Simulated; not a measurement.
ScAg, space group Pm-3m: an equation of state with a fit, run with the program's Python interface.

The script, `scag.py`:
```python
import dft as az
import numpy as np
from pymatgen.analysis.eos import EOS

VECTORS = np.array([
    [3.412, 0.0, 0.0],
    [0.0, 3.412, 0.0],
    [0.0, 0.0, 3.412],
])
SITES = [
    ("Sc", (0.5, 0.5, 0.5)),
    ("Ag", (0.0, 0.0, 0.0)),
]


def build(cell):
    crystal = az.Crystal(lattice=az.Lattice.of(cell))
    for symbol, position in SITES:
        crystal = crystal.atom(symbol, position)
    return crystal

volumes, energies, pressures = [], [], []
for scale in np.linspace(0.88, 1.12, 7):
    cell = VECTORS * scale ** (1 / 3)
    job = build(cell).calculation()
    job = job.basis(450)
    job = job.functional("pbesol", dispersion="D4")
    job = job.scf(tolerance=1e-10)
    job = job.occupations("cold")
    job = job.kpoints(9, 9, 9)
    job = job.stress()
    data = job.run(threads=1, pin="off").report
    volumes.append(abs(np.linalg.det(cell)) / len(SITES))
    energies.append(data["free_energy_ev"] / len(SITES))
    pressures.append(np.trace(data["stress_gpa"]) / 3)
    print(f"V = {volumes[-1]:8.4f} A^3/atom  F = {energies[-1]:.5f} eV/atom  P = {pressures[-1]:8.3f} GPa")

for form in ["murnaghan"]:
    fit = EOS(eos_name=form).fit(volumes, energies)
    print(f"{form:18s} V0 {fit.v0:8.4f} A^3/atom  B0 {fit.b0_GPa:7.1f} GPa  B1 {fit.b1:5.2f}")
```

Its results, one of them left out:

| V (Å³/atom) | F less the lowest row shown (meV/atom) |
| --- | --- |
| 17.478 | ? |
| 18.272 | 8.92 |
| 19.066 | 0.00 |
| 19.861 | 10.99 |
| 20.655 | 37.77 |
| 21.450 | 77.04 |
| 22.244 | 126.13 |

What is the missing energy at 17.478 Å³ an atom?

A third-order Birch-Murnaghan fit, E = E0 + (9 V0 B0 / 16) [(t - 1)³ B' + (t - 1)² (6 - 4t)] with t = (V0/V)^(2/3), through the 6 rows shown gives V0 = 18.994 Å³, B0 = 97.7 GPa, B' = 4.61 and E0 = -0.09 meV. At V = 17.478 Å³, t = 1.05706, and the fit extrapolates to 43.09 meV. The run gave 42.88 meV, a miss of 0.21 meV.

Reading the output:
- Dispersion corrections can be off by several per cent in the lattices of metals, and by several GPa in the pressure at a fixed cell.
- Pressure is positive in compression.
- The starting cell is as deposited in a crystallographic database; the results hold for this polymorph, which needn't be the stable one.
- Finished in 13 s on 1 thread of Arm Neoverse V2, on a shared host, peak memory 0.48 GiB.
